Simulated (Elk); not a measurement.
# Band structure of CaS

```
Ca S
1.0
     0.00000    2.85237    2.85237
     2.85237    0.00000    2.85237
     2.85237    2.85237    0.00000
Ca S
1 1
Direct
  0.00000 0.00000 0.00000
  0.50000 0.50000 0.50000
```

Atoms are numbered in the order listed.

The cell is the one relaxed in the Materials Project (mp-1672), not relaxed further here; entries there can be hypothetical.

Theory: DFT, PBE, all-electron APW+lo, Dirac cores, scalar-relativistic bands with second-variational spin-orbit coupling (Elk 11.2.3 with local patches).

The runs use a Γ-centred 8×8×8 k mesh, Fermi–Dirac smearing of 0.0136 eV, R·Kmax = 8 on the mean sphere radius, lmax = 10, no spin polarisation; local orbitals for empty d or f shells were added to the species files; no run of a second program bears this one out, and levels, gaps and moments can depend on Elk's basis and start; second-variational spin–orbit splittings of p shells run somewhat low.

Points in fractions of the reciprocal vectors of this cell: Γ (0, 0, 0), X (0.5, 0, 0.5), U (0.625, 0.25, 0.625), K (0.375, 0.375, 0.75), L (0.5, 0.5, 0.5), W (0.5, 0.25, 0.75). The path joins them by straight lines in the order Γ–X–U–K–Γ–L–W–X; legs that retrace an earlier one aren't tabulated. Energies are in eV from the top of the valence band.

Q: Is there a gap, and where are the band edges?

A: 2.34 eV, indirect from Γ to X (0.5, 0, 0.5).

Q: List the levels between -20 and 10 eV at the symmetry points.

A: 
Γ: -11.33 (×2), -0.09 (×2), 0.00 (×4), 4.09 (×2), 4.13 (×4), 4.14 (×2), 4.73 (×4)
X: -10.72 (×2), -2.30 (×2), -0.86 (×2), -0.80 (×2), 2.34 (×2), 5.56 (×2), 5.96 (×2), 6.71 (×2), 6.73 (×4)
U: -10.62 (×2), -2.06 (×2), -1.88 (×2), -1.04 (×2), 3.65 (×2), 6.25 (×2), 6.37 (×2), 6.38 (×2), 6.54 (×2), 7.43 (×2), 9.71 (×2)
K: -10.62 (×2), -2.06 (×2), -1.88 (×2), -1.04 (×2), 3.65 (×2), 6.25 (×2), 6.37 (×2), 6.38 (×2), 6.54 (×2), 7.43 (×2), 9.71 (×2)
L: -10.54 (×2), -3.10 (×2), -1.19 (×2), -1.15 (×2), 5.17 (×2), 6.01 (×2), 6.15 (×4), 8.08 (×2), 8.09 (×2), 8.75 (×2), 8.78 (×2)
W: -10.60 (×2), -1.81 (×2), -1.79 (×2), -1.56 (×2), 4.78 (×2), 4.80 (×2), 5.95 (×2), 6.37 (×2), 6.74 (×2), 9.24 (×2)

Q: What is the character of the state at the top of the valence band on the path?

A: S p 67 % inside the spheres, with 31 % between them (or in higher l).

Q: What is the character of the state at the bottom of the conduction band on the path?

A: Ca d 33 %, S d 6 % inside the spheres, with 62 % between them (or in higher l).

A run of the Elk calculation behind this (2 atoms in its input) took 96 s (wall time) on one thread of Intel Xeon 6975P-C (Granite Rapids). Launch command: `OMP_NUM_THREADS=1 elk`. The host was shared with other jobs.
